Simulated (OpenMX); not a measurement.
Runs of OpenMX 3.8.5 on BP. It takes space group F-43m (No. 216, cubic). The conventional cell has a = 4.538 Å, b = 4.538 Å, c = 4.538 Å, α = 90.00°, β = 90.00°, γ = 90.00°. P (site symmetry -43m) is surrounded by 4 B at 1.97 Å. B (site symmetry -43m) is surrounded by 4 P at 1.97 Å. 

| task | level | potentials or basis | spin | cell | k mesh | SCF threshold | max SCF cycles | k mesh for the Berry phase | k mesh for the DOS | grid points, held for all volumes | gap on the mesh (eV) | pressure (GPa) | largest force (eV/Å) |
| --- | --- | --- | --- | --- | --- | --- | --- | --- | --- | --- | --- | --- | --- |
| Berry-phase polarisation | PBE | OpenMX 2013 PBE set, P7.0-s2p2d1f1, B7.0-s2p2d1, grid cutoff 300 Ry | off | volume scaled by 0.88 | 11 × 11 × 11 | 1e-08 Ha | 100 | 11 × 11 × 11 | - | - | (a) | - | - |
| density of states | PBE+D3 | OpenMX 2013 PBE set, P7.0-s2p2d1f1, B7.0-s2p2d1, grid cutoff 300 Ry | non-collinear, ferromagnetic start, SOC | volume scaled by 1.15 | 7 × 7 × 7 | 1e-07 Ha | 100 | - | 9 × 9 × 9 | - | 1.48 | - | - |
| single point | PBE | OpenMX 2013 PBE set, P7.0-s2p2d1f1, B7.0-s2p2d1, grid cutoff 300 Ry | off | as given | 11 × 11 × 11 | 1e-08 Ha | 100 | - | - | - | (c) | 0.9 | - |
| single point | PBE | OpenMX 2013 PBE set, P7.0-s2p2d1f1, B7.0-s2p2d1, grid cutoff 300 Ry | off | atoms moved at random, drawn with an rms of 0.05 Å | 11 × 11 × 11 | 1e-08 Ha | 100 | - | - | - | 0.97 | 1.1 | 0.71 |
| Berry-phase polarisation | PBE | OpenMX 2013 PBE set, P7.0-s2p2d1f1, B7.0-s2p2d1, grid cutoff 300 Ry | off | atom 2 moved by -0.03 Å along z | 11 × 11 × 11 | 1e-08 Ha | 100 | 11 × 11 × 11 | - | - | 0.83 | - | 0.77 |
| Berry-phase polarisation | PBE | OpenMX 2013 PBE set, P7.0-s2p2d1f1, B7.0-s2p2d1, grid cutoff 300 Ry | off | atom 2 moved by 0.03 Å along z | 11 × 11 × 11 | 1e-08 Ha | 100 | 11 × 11 × 11 | - | - | 0.82 | - | (b) |

Alike in all rows: smearing fermi-dirac 0.05 eV.

Task: Estimate the missing entries.

Result: (a) 1.08; (b) 0.76; (c) 1.32.

Caveats: an odd mesh through Γ misses points on the zone boundary, where band edges often lie; the basis of atomic orbitals isn't converged, which shifts pressures, moduli and gaps; total energies with and without spin-orbit coupling shouldn't be compared in this program (some runs).

Cost: 6 timed runs behind this (inputs of 2 atoms) took 90 s to 3 min of wall time each (median 2.9 min), on one thread of various Arm Neoverse processors. The hosts were shared, so the times are rough.
